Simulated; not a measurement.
Mn₃Co, space group P6_3/mmc, a conversion between chain and input file

Program: the DFT code, driven from Python.

The cells in order, each with its output:

**Cell 1**
```python
from pathlib import Path

import dft as az

structure = (
    az.Lattice.of([4.974268, 0.0, 0.0], [-2.487134, 4.307842, 0.0], [0.0, 0.0, 3.953308])
    .atom("Mn", [0.324783, 0.162391, 0.75], moment=5.2)
    .atom("Mn", [0.837608, 0.162391, 0.75], moment=-5.2)
    .atom("Mn", [0.837608, 0.675217, 0.75], moment=5.2)
    .atom("Mn", [0.675217, 0.837608, 0.25], moment=-5.2)
    .atom("Mn", [0.162391, 0.837608, 0.25], moment=5.2)
    .atom("Mn", [0.162391, 0.324783, 0.25], moment=-5.2)
    .atom("Co", [2 / 3, 1 / 3, 0.25], moment=3.2)
    .atom("Co", [1 / 3, 2 / 3, 0.75], moment=-3.2)
)
```

**Cell 2**
```python
structure.resolved().sites[-1]
```
Output:
```text
Site(symbol='Co', position=(0.3333333333333333, 0.6666666666666666, 0.75), moment=-3.2, axis=None, held=None, saved=None)
```

**Cell 3**
```python
job = structure.calculation()
job = job.functional(az.Functional.PBESOL, dispersion="D3(BJ)").pseudopotentials("paw", source="dft")
job = job.accuracy("low").kpoints(6, 6, 6, center="monkhorst-pack")
job = job.occupations(az.OccupationsMethod.METHFESSEL_PAXTON, width=0.01).spin(az.SpinTreatment.COLLINEAR)
job = job.mixing("msr1", preconditioner="none").scf(tolerance=1e-05, max_iterations=80, self_checks="high")
job = job.phonons("dfpt", mesh=2)
Path("written.yaml").write_text(job.to_yaml())
back = az.Calculation.from_yaml("written.yaml")
print(back.to_python())
print("same input:", back.to_yaml() == job.to_yaml())
```
Output:
```text
(
    az.Lattice.of(((4.974268, 0.0, 0.0), (-2.487134, 4.307842, 0.0), (0.0, 0.0, 3.953308)))
    .atom("Mn", (0.324783, 0.162391, 0.75), moment=5.2)
    .atom("Mn", (0.837608, 0.162391, 0.75), moment=-5.2)
    .atom("Mn", (0.837608, 0.675217, 0.75), moment=5.2)
    .atom("Mn", (0.675217, 0.837608, 0.25), moment=-5.2)
    .atom("Mn", (0.162391, 0.837608, 0.25), moment=5.2)
    .atom("Mn", (0.162391, 0.324783, 0.25), moment=-5.2)
    .atom("Co", (0.6666666666666666, 0.3333333333333333, 0.25), moment=3.2)
    .atom("Co", (0.3333333333333333, 0.6666666666666666, 0.75), moment=-3.2)
    .calculation()
    .accuracy("low")
    .kpoints(6, 6, 6, shift=(0.5, 0.5, 0.5))
    .functional("pbesol", dispersion="d3bj")
    .pseudopotentials(kind="paw", source="dft")
    .spin("collinear")
    .scf(max_iterations=80, self_checks="high", tolerance=1e-05)
    .mixing(algorithm="msr1", preconditioner="none")
    .occupations(method="methfessel_paxton", width=0.01)
    .phonons(method="dfpt", mesh=(2, 2, 2))
)

same input: True
```

It writes `written.yaml`:
```yaml
crystal:
  lattice:
    - [4.974268, 0.0, 0.0]
    - [-2.487134, 4.307842, 0.0]
    - [0.0, 0.0, 3.953308]
  atoms:
    - { symbol: Mn, position: [0.324783, 0.162391, 0.75], spin: 5.2 }
    - { symbol: Mn, position: [0.837608, 0.162391, 0.75], spin: -5.2 }
    - { symbol: Mn, position: [0.837608, 0.675217, 0.75], spin: 5.2 }
    - { symbol: Mn, position: [0.675217, 0.837608, 0.25], spin: -5.2 }
    - { symbol: Mn, position: [0.162391, 0.837608, 0.25], spin: 5.2 }
    - { symbol: Mn, position: [0.162391, 0.324783, 0.25], spin: -5.2 }
    - { symbol: Co, position: [0.6666666666666666, 0.3333333333333333, 0.25], spin: 3.2 }
    - { symbol: Co, position: [0.3333333333333333, 0.6666666666666666, 0.75], spin: -3.2 }
accuracy: low
kpoints:
  mp_grid:
    grid: [6, 6, 6]
    shift: [0.5, 0.5, 0.5]
hamiltonian:
  xc: pbesol
  dispersion: d3bj
  pseudopotentials:
    kind: paw
    source: dft
magnetization:
  spin_polarized: true
scf:
  max_iter: 80
  self_checks: high
  convergence:
    dr2_threshold: 1.0e-05
  mixing:
    algorithm: msr1
    preconditioner: none
  occupations:
    method: methfessel_paxton
    width: 0.01
phonons:
  method: dfpt
  qmesh: [2, 2, 2]
```

The input is only written out: it wasn't run, and its settings aren't tested. The structure comes from a database and needn't be a stable phase.

The run behind this (8 atoms in its input) took 0.3 s on one thread of Arm Neoverse V2. The host was shared with other jobs. The program was a development build.
